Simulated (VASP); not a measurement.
# TiB (F-43m) in VASP: a series of runs, part 2 of 2

VASP 6.6.1. The steps go on from the part before.

**3. Electric field gradients, PBE (volume scaled by 0.9405, crystal datasets)**

INCAR

```
ALGO     = Normal         # electronic algorithm
EDIFF    = 1E-8           # SCF threshold, eV
ENCUT    = 520            # plane-wave cutoff, eV
GGA      = PE             # functional
ISIF     = 2              # what is computed and relaxed
ISMEAR   = -1             # smearing method
LASPH    = T              # aspherical terms in the spheres
LCHARG   = F              # write CHGCAR
LEFG     = T            
LREAL    = F              # projectors in reciprocal space
LWAVE    = F              # write WAVECAR
NBANDS   = 14             # bands
NELM     = 60             # most SCF steps
PREC     = Accurate       # precision mode
SIGMA    = 0.05           # smearing width, eV
```

KPOINTS

```
k-points
0
Gamma
  13 13 13
```

POSCAR

```
TiB
1.0
    0.0000000000      2.0584752629      2.0584752629
    2.0584752629      0.0000000000      2.0584752629
    2.0584752629      2.0584752629      0.0000000000
Ti B
1 1
Direct
    0.7500000000      0.7500000000      0.7500000000
    0.0000000000      0.0000000000      0.0000000000
```

Potentials or basis: VASP PAW PBE potentials, release 64 (Ti_sv, B).

Launch:

```bash
$ cat potpaw_PBE.64/Ti_sv/POTCAR potpaw_PBE.64/B/POTCAR > POTCAR
$ mpirun -np 1 vasp_std > vasp.out
```

OUTCAR:

```text
EDIFF = 1E-8
   ENCUT = 520
   GGA = PE
   ISIF = 2
   ISMEAR = -1
   LASPH = T
   LREAL = F
   NELM = 60
   PREC = Accurate

 ion  position               nearest neighbor table
   1  0.750  0.750  0.750-   2 1.78   2 1.78   2 1.78   2 1.78
   2  0.000  0.000  0.000-   1 1.78   1 1.78   1 1.78   1 1.78

  LATTYP: Found a face centered cubic cell.
 ALAT       =     4.1169505258

  Lattice vectors:

 A1 = (   0.0000000000,   2.0584752629,   2.0584752629)
 A2 = (   2.0584752629,   0.0000000000,   2.0584752629)
 A3 = (   2.0584752629,   2.0584752629,   0.0000000000)

Analysis of symmetry for initial positions (statically):
=====================================================================
 Subroutine PRICEL returns:
 Original cell was already a primitive cell.

 Routine SETGRP: Setting up the symmetry group for a
 face centered cubic supercell.

 Subroutine GETGRP returns: Found 24 space group operations
 (whereof 24 operations were pure point group operations)
 out of a pool of 48 trial point group operations.

The static configuration has the point symmetry T_d .

Analysis of symmetry for dynamics (positions and initial velocities):
=====================================================================
 Subroutine PRICEL returns:
 Original cell was already a primitive cell.

 Routine SETGRP: Setting up the symmetry group for a
 face centered cubic supercell.

 Subroutine GETGRP returns: Found 24 space group operations
 (whereof 24 operations were pure point group operations)
 out of a pool of 48 trial point group operations.

The dynamic configuration has the point symmetry T_d .

 Subroutine INISYM returns: Found 24 space group operations
 (whereof 24 operations are pure point group operations),
 and found     1 'primitive' translations

----------------------------------------------------------------------------------------

                                     Primitive cell

  volume of cell :      17.4448

  direct lattice vectors                    reciprocal lattice vectors
     0.000000000  2.058475263  2.058475263    -0.242898231  0.242898231  0.242898231
     2.058475263  0.000000000  2.058475263     0.242898231 -0.242898231  0.242898231
     2.058475263  2.058475263  0.000000000     0.242898231  0.242898231 -0.242898231

  length of vectors
     2.911123635  2.911123635  2.911123635     0.420712077  0.420712077  0.420712077

  position of ions in fractional coordinates (direct lattice)
     0.750000000  0.750000000  0.750000000
     0.000000000  0.000000000  0.000000000

  ion indices of the primitive-cell ions
   primitive index   ion index
                 1           1
                 2           2

----------------------------------------------------------------------------------------

 KPOINTS: k-points

Automatic generation of k-mesh.
 Grid dimensions read from file:
[... 82 lines left out ...]
   IALGO  =     38    algorithm
   IMIX   =      4    mixing-type and parameters
     AMIX     =   0.40;   BMIX     =  1.00
     AMIX_MAG =   1.60;   BMIX_MAG =  1.00
  volume/ion in A,a.u.               =       8.72        58.86
  Fermi-wavevector in a.u.,A,eV,Ry     =   1.556741  2.941813 32.972923  2.423441
  Thomas-Fermi vector in A             =   2.660492
   LORBIT       =      0    0 simple, 1 ext, 2 COOP (PROOUT), +10 PAW based schemes
   GGA     = PE    functional components
   LHFCALC =     F    Hartree Fock is set to
   AEXX    =    0.0000 exact exchange contribution
   IVDW    =     0    specifies the selected vdW correction
   LEPSILON=     F    determine dielectric tensor
   LRPA    =     F    only Hartree local field effects (RPA)
 non-spin polarized calculation
  energy-cutoff  :      520.00
  volume of cell :       17.44
 maximum number of plane-waves:       495
 NGX is ok and might be reduce to    24
   NGX = 11   NGY = 11   NGZ = 11

 number of electron      15.0000001 magnetization

 Free energy of the ion-electron system (eV)
  ---------------------------------------------------
  ext. energy  EPLUGINS =         0.00000000
  ---------------------------------------------------
  free energy    TOTEN  =        -9.11300967 eV

  energy without entropy =       -9.10600167  energy(sigma->0) =       -9.10950567

 E-fermi :   9.9747     XC(G=0): -13.0790

 val. band max:        9.9605403667   @ k =   0.4615   0.3077   0.1538
 cond. band min:       9.9866432160   @ k =   0.3846   0.3077   0.0000
 fundamental gap:      0.0261028492
 Fermi energy:         9.9746577764

 k-point     1 :       0.0000    0.0000    0.0000
  band No.  band energies     occupation
      1     -44.7339      2.00000
      2     -20.7770      2.00000
      3     -20.7770      2.00000
      4     -20.7770      2.00000
      5       0.8628      2.00000
      6       7.9018      2.00000
      7       7.9018      2.00000
      8       7.9018      2.00000
      9      13.4391      0.00000
     10      13.4391      0.00000
     11      22.8824      0.00000
     12      23.3358      0.00000
     13      23.3359      0.00000
     14      23.3359      0.00000
[... 377 lines left out ...]
      1     -44.5816      2.00000
      2     -21.6114      2.00000
      3     -21.0190      2.00000
      4     -20.9713      2.00000
      5       4.5623      2.00000
      6       7.1283      2.00000
      7       8.6568      2.00000
      8       9.2009      2.00000
      9      13.5224      0.00000
     10      14.5344      0.00000
     11      16.4455      0.00000
     12      20.1529      0.00000
     13      21.2548      0.00000
     14      24.0507      0.00000

 [... further k-points ...]

------------------------ aborting loop because EDIFF is reached ----------------------------------------

  FORCE on cell =-STRESS in cart. coord.  units (eV):
  Direction    XX          YY          ZZ          XY          YZ          ZX
  --------------------------------------------------------------------------------------
  -------------------------------------------------------------------------------------
  Total       16.1566984     16.1566984     16.1566984      0.0000000     -0.0000000     -0.0000000
  in kB     1483.8713436   1483.8713436   1483.8713436      0.0000000     -0.0000000     -0.0000000
  external PRESSURE =    1483.8713436 kB  Pullay stress =       0.0000000 kB

 VOLUME and BASIS-vectors are now :
 -----------------------------------------------------------------------------
  energy-cutoff  :      520.00
  volume of cell :       17.44
      direct lattice vectors                 reciprocal lattice vectors
     0.000000000  2.058475263  2.058475263    -0.242898231  0.242898231  0.242898231
     2.058475263  0.000000000  2.058475263     0.242898231 -0.242898231  0.242898231
     2.058475263  2.058475263  0.000000000     0.242898231  0.242898231 -0.242898231

 POSITION                                       TOTAL-FORCE (eV/Angst)
 -----------------------------------------------------------------------------------
      3.08771      3.08771      3.08771        -0.000000     -0.000000     -0.000000
      0.00000      0.00000      0.00000         0.000000      0.000000      0.000000
 -----------------------------------------------------------------------------------
    total drift:                                0.000001      0.000001      0.000001

  FREE ENERGIE OF THE ION-ELECTRON SYSTEM (eV)
  ---------------------------------------------------
  free  energy   TOTEN  =        -9.1130096733 eV

  energy  without entropy=       -9.1060016681  energy(sigma->0) =       -9.10950567

 Electric field gradients (V/A^2)
---------------------------------------------------------------------
 ion       V_xx      V_yy      V_zz      V_xy      V_xz      V_yz
---------------------------------------------------------------------
   1       0.000     0.000    -0.000     0.000     0.000     0.000
   2       0.000    -0.000    -0.000    -0.000    -0.000    -0.000
---------------------------------------------------------------------

 Electric field gradients after diagonalization (V/A^2)
 (convention: |V_zz| > |V_xx| > |V_yy|)
----------------------------------------------------------------------
 ion       V_xx      V_yy      V_zz     asymmetry (V_yy - V_xx)/ V_zz
----------------------------------------------------------------------
   1      -0.000    -0.000     0.000       0.000
   2       0.000     0.000    -0.000       0.000
----------------------------------------------------------------------

           NMR quadrupolar parameters

 Cq : quadrupolar parameter    Cq=e*Q*V_zz/h
 eta: asymmetry parameters     (V_yy - V_xx)/ V_zz
 Q  : nuclear electric quadrupole moment in mb (millibarn)
----------------------------------------------------------------------
 ion       Cq(MHz)       eta       Q (mb)
----------------------------------------------------------------------
   1       0.000       0.000       1.000
   2      -0.000       0.000       1.000
----------------------------------------------------------------------
```

It took 13 s on 1 thread of Intel Xeon Platinum 8559C (Emerald Rapids), shared host; peak memory 0.14 GiB.

What came out:

```yaml
Free_energy: -9.1130 eV
Pressure: 148.4 GPa
Band_gap_on_the_k_mesh: none (metal or under the smearing width)
```

Levels at points of the mesh, in eV from the Fermi level:
```
           k point  band 5  band 6  band 7  band 8  band 9  band 10  band 11  band 12
(0.00, 0.00, 0.00)   -9.11   -2.07   -2.07   -2.07    3.46     3.46    12.91    13.36
```

Electric field gradients, principal values (V/Å²):
| atom | Vxx | Vyy | Vzz |
| --- | --- | --- | --- |
| 1 Ti | 0.000 | 0.000 | 0.000 |
| 2 B | 0.000 | 0.000 | 0.000 |

Caveat: the cell as given lies far from equilibrium; so large a pressure means that the cell lies far from this level's equilibrium, or that cutoff or potentials fall short.
